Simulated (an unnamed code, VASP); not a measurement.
# Zn35CuO36 (Cu on a Zn site in ZnO): VASP beside the unnamed code, part 2 of 2

Wanted: the spread between two codes on one cell, functional and k mesh. The cell is taken from a series of runs on this material, whose earlier steps may have relaxed, scaled, displaced or heated it; both programs get it as it stands.

VASP 6.6.1 and the unnamed code.

So far: Set-up; the unnamed code: single point, PBE, DFT+U.

### Step 3. VASP: single point, PBE, DFT+U

Level of this step: PBE, DFT+U (Cu d 5 eV), spin-polarised from a ferromagnetic start; plane waves and PAW (Zn, O, Cu) (VASP).

The same cell, functional, mesh and smearing now go to VASP, with its own data sets.

Lines of VASP's logs that name or quote its potential files are left out.

The input, INCAR:

```
SYSTEM = Zn35CuO36
PREC = Accurate
ENCUT = 520
EDIFF = 1E-06
NELM = 200
ISMEAR = -1
SIGMA = 0.01
LREAL = Auto
ALGO = Normal
GGA = PE
NBANDS = 376
ISPIN = 2
MAGMOM = 0 0 0 0 0 0 0 0 0 0 0 0 0 0 0 0 0 -0 0 0 0 0 0 0 0 0 0 0 0 0 0 0 0 0 0 0 0 0 0 0 0.01 0 0 0 0 0 0 0 0.06 0 0 0 0.05 0.06 0 0 0.01 0 0 0 0 0 0 0 0.07 0 0 0 0 0 0 0.63
LDAU = .TRUE.
LDAUTYPE = 2
LDAUL = -1 -1 2
LDAUU = 0 0 5
LDAUJ = 0 0 0
LDAUPRINT = 1
LASPH = .TRUE.
LMAXMIX = 4
LORBIT = 11
LWAVE = .FALSE.
LCHARG = .FALSE.
ISIF = 2
ISYM = 0
NUPDOWN = 1
GGA_COMPAT = .FALSE.
KPAR = 4
```

The input, POSCAR:

```
Zn35CuO36
1.0
    9.8385599212      0.0000000000      0.0000000000
   -4.9192799606      8.5204428284      0.0000000000
    0.0000000000      0.0000000000     10.5865020882
Zn O Cu
35 36 1
Direct
    0.1101923100      0.2235536150      0.2494734968
    0.2224962353      0.1115218443      0.9997747882
    0.1109930181      0.2231261433      0.7495739060
    0.2172018678      0.1100838624      0.5015161738
    0.1112366256      0.5565879496      0.2497729343
    0.2238872499      0.4449344962      0.9983093709
    0.1134740827      0.5558357114      0.7493109474
    0.2259270887      0.4454646405      0.4981179100
    0.1108455977      0.8900395994      0.2498268468
    0.2230987618      0.7778232524      0.9999198468
    0.1119883244      0.8890534750      0.7509102896
    0.2226446146      0.7782526164      0.4996387940
    0.4426129228      0.2234081845      0.2512104310
    0.5554730583      0.1107952333      0.0003963603
    0.4444297765      0.2210664566      0.7496057672
    0.5534195403      0.1110074088      0.5004638631
    0.4443358582      0.5566061999      0.2472749497
    0.5569255778      0.4439942735      0.9992339511
    0.4479822587      0.5531326669      0.7464667061
    0.4443527448      0.8896810468      0.2497984746
    0.5560540619      0.7771451779      0.9983110707
    0.4451108173      0.8875111116      0.7492575136
    0.5555175318      0.7751041739      0.4981338008
    0.7767068899      0.2242047542      0.2498884909
    0.8891386395      0.1119037532      0.9997549714
    0.7775778633      0.2233817318      0.7503030540
    0.8870626588      0.1139350828      0.4997865653
    0.7772621605      0.5581849181      0.2511677093
    0.8901140123      0.4454460520      0.0004663142
    0.7800208975      0.5566655100      0.7497357272
    0.8898588105      0.4473602229      0.5005346623
    0.7773967553      0.8908162355      0.2494634477
    0.8894238140      0.7784703238      0.9998658623
    0.7779155008      0.8900945335      0.7496158048
    0.8908598267      0.7838990978      0.5015806092
    0.2212504554      0.1122297061      0.1894362297
    0.1090222297      0.2228589725      0.4391216321
    0.2216255761      0.1109948606      0.6906291185
    0.1111565797      0.2224417325      0.9391438516
    0.2217209695      0.4453206209      0.1879157222
    0.1119350220      0.5557949601      0.4395242366
    0.2248250615      0.4449599250      0.6881156254
    0.1119954022      0.5557897106      0.9391293386
    0.2221291002      0.7788066284      0.1895981632
    0.1114829024      0.8893657297      0.4393958913
    0.2228523267      0.7780793946      0.6893314527
    0.1118301679      0.8890772888      0.9402793874
    0.5541372545      0.1124310345      0.1904412735
    0.4371538563      0.2187959223      0.4416039656
    0.5556634720      0.1098394586      0.6896521301
    0.4444731863      0.2217675829      0.9394241626
    0.5559988919      0.4448218521      0.1889867388
    0.4462987397      0.5547772745      0.4349467432
    0.5599316080      0.4412157578      0.6882064542
    0.4459889357      0.5549847013      0.9370946904
    0.5556713063      0.7792279957      0.1879161677
    0.4450549650      0.8889144254      0.4395492825
    0.5561229863      0.7762893883      0.6881320069
    0.4450815061      0.8889105673      0.9390785097
    0.8878898106      0.1131230845      0.1894253613
    0.7757091491      0.2252153988      0.4397113119
    0.8887730613      0.1123160835      0.6894022481
    0.7777964601      0.2231771161      0.9400727380
    0.8885017074      0.4468870697      0.1905317627
    0.7819503694      0.5637505213      0.4417285356
    0.8911694012      0.4453448092      0.6896794714
    0.7792032473      0.5564834232      0.9395266855
    0.8886103325      0.7795681332      0.1895376301
    0.7781283408      0.8920086008      0.4391191926
    0.8900233810      0.7794270416      0.6906558217
    0.7785721199      0.8898591656      0.9391851404
    0.5609529967      0.4402154182      0.4955893392
```

The input, KPOINTS:

```
Points of the shifted mesh
8
Reciprocal
 0.2500000000  0.2500000000  0.2500000000 1
 0.2500000000  0.2500000000  0.7500000000 1
 0.2500000000  0.7500000000  0.2500000000 1
 0.2500000000  0.7500000000  0.7500000000 1
 0.7500000000  0.2500000000  0.2500000000 1
 0.7500000000  0.2500000000  0.7500000000 1
 0.7500000000  0.7500000000  0.2500000000 1
 0.7500000000  0.7500000000  0.7500000000 1
```

Potentials, in the order of the species: Zn, O and Cu (PBE family, release 64).

Command:

```console
mpirun -np 8 vasp_std
```

Numbers of over 12 decimals in the logs are rounded to 6 here.

Log:

```text
[banner, memory and clock lines left out]
running    8 mpi-ranks, on    1 nodes
[...]
|                                                                             |
|           W    W    AA    RRRRR   N    N  II  N    N   GGGG   !!!           |
|           W    W   A  A   R    R  NN   N  II  NN   N  G    G  !!!           |
|           W    W  A    A  R    R  N N  N  II  N N  N  G       !!!           |
|           W WW W  AAAAAA  RRRRR   N  N N  II  N  N N  G  GGG   !            |
|           WW  WW  A    A  R   R   N   NN  II  N   NN  G    G                |
|           W    W  A    A  R    R  N    N  II  N    N   GGGG   !!!           |
|                                                                             |
|     For optimal performance we recommend to set                             |
|       NCORE = 2 up to number-of-cores-per-socket                            |
|     NCORE specifies how many cores store one orbital (NPAR=cpu/NCORE).      |
|     This setting can greatly improve the performance of VASP for DFT.       |
[...]
|     multi-core architectures or massively parallel machines. Do your        |
|     Unfortunately you need to use the default for GW and RPA                |
|     calculations (for HF NCORE is supported but not extensively tested      |
|     yet).                                                                   |
|                                                                             |

 LDA part: xc-table for (Slater+PW92), standard interpolation
 POSCAR, INCAR and KPOINTS ok, starting setup
[...]
entering main loop
       N       E                     dE             d eps       ncg     rms          rms(c)
DAV:   1     0.963823388393E+04    0.96382E+04   -0.27504E+05 12032   0.249E+03
DAV:   2     0.209300491144E+04   -0.75452E+04   -0.72414E+04 12032   0.701E+02
DAV:   3    -0.357882933904E+02   -0.21288E+04   -0.20152E+04 12120   0.292E+02
DAV:   4    -0.361165121375E+03   -0.32538E+03   -0.31766E+03 13616   0.117E+02
[...]
DAV:  22    -0.320425989600E+03   -0.48381E-05   -0.83318E-06 11728   0.358E-02    0.633E-03
DAV:  23    -0.320425991391E+03   -0.17913E-05   -0.60885E-06 12032   0.161E-02    0.547E-03
DAV:  24    -0.320425992087E+03   -0.69616E-06   -0.41949E-06  9864   0.119E-02
   1 F= -.32042599E+03 E0= -.32042599E+03  d E =-.102514E-10  mag=     1.0000
```

OUTCAR, selected parts (step 3):

```text
  FREE ENERGIE OF THE ION-ELECTRON SYSTEM (eV)
  ---------------------------------------------------
  free  energy   TOTEN  =      -320.4259920875 eV

  energy  without entropy=     -320.4259920875  energy(sigma->0) =     -320.42599209

 magnetization (x)
# of ion       s       p       d       tot
------------------------------------------
    1       -0.000   0.000   0.000   0.000
    2       -0.000   0.000   0.000   0.000
    3       -0.000  -0.000   0.000   0.000
    4       -0.000  -0.000   0.001   0.000
    5       -0.000  -0.000   0.000   0.000
    6       -0.000   0.000   0.000   0.000
    7       -0.000  -0.000   0.000   0.000
    8        0.000   0.000   0.002   0.003
    9       -0.000  -0.000   0.000  -0.000
   10       -0.000  -0.000   0.000   0.000
   11       -0.000   0.000   0.000   0.000
   12       -0.000  -0.000   0.000   0.000
   13        0.000   0.000   0.003   0.003
[...]
--------------------------------------------------
tot          0.008   0.214   0.738   0.961

[... 1 further part left out ...]
```

The cell holds one magnetic atom, so no antiferromagnetic order fits into it.

### Step 4. Comparison

Known differences besides the potentials themselves: VASP starts from the moments at which the unnamed code ended; U acts on the PAW sphere in VASP and on atomic orbitals in the unnamed code, so only states and trends compare; the data sets hold 655 valence electrons in the unnamed code (on its default PAW (the set named soft_2) files) and 647 in VASP; the cutoff is 420 eV in the unnamed code and 520 eV in VASP (PREC = Accurate, projectors in real space); site moments are counted in spheres of each program's own size. Total energies have different zeros and are not compared.

Compared:

```
                             quantity  unnamed  VASP  difference
total moment, fixed by the input (μB)    1.00  1.00        0.00
                  moment on Cu72 (μB)    0.63  0.73       -0.10
                   moment on O65 (μB)    0.07  0.05       +0.01
                   moment on O49 (μB)    0.06  0.05       +0.01
                   moment on O54 (μB)    0.06  0.05       +0.01
```

Forces on 7 of the 72 atoms, those with the largest forces and the largest differences (eV/Å; atoms numbered as in POSCAR):

```
atom         unnamed x, y, z           VASP x, y, z
 Zn4    -0.016, 0.001, 0.006  -0.033, -0.015, 0.010
 Zn8    -0.009, 0.007, 0.006   -0.032, 0.016, 0.008
Zn23    -0.008, 0.003, 0.006   -0.028, 0.019, 0.008
 O49    0.004, 0.008, -0.007    0.055, 0.289, 0.057
 O53   -0.007, 0.004, -0.011   0.204, -0.119, 0.095
 O54    0.000, 0.001, -0.018  -0.020, 0.012, -0.278
 O65  -0.005, -0.005, -0.006  -0.227, -0.192, 0.061
```

The forces differ by 39 meV/Å r.m.s., where the r.m.s. force is 0.006 eV/Å in the unnamed code and 0.040 eV/Å in VASP: the atoms lie near their places of rest in the unnamed code, so a percentage would say little (all taken over all components).

### Step 5. Summary of results

* r.m.s. force difference (single point, PBE, DFT+U): 39 meV/Å

The r.m.s. force difference is 39 meV/Å (single point, PBE, DFT+U). The data sets hold unlike numbers of valence electrons (655 in the unnamed code and 647 in VASP), so part of the differences may come from the potentials. What causes the difference of the single point, PBE, DFT+U pair stays open here. How closely two codes agree says nothing of how well the functional describes the real material.

[Lines on the potential files, build, host, timing and source positions are cut from VASP's logs without a mark.]

[Logs are printed without paths, hosts, clocks, repeated set-up lines and the standing remarks that a program may print on its own settings, such as how far it seeks lower states.]

[Hosts, paths, dates, database ids (printed as entryN), source tags and the programs' standing remarks are cut or masked in the printed files.]

[VASP runs that did not converge can be left out without a line of their own.]
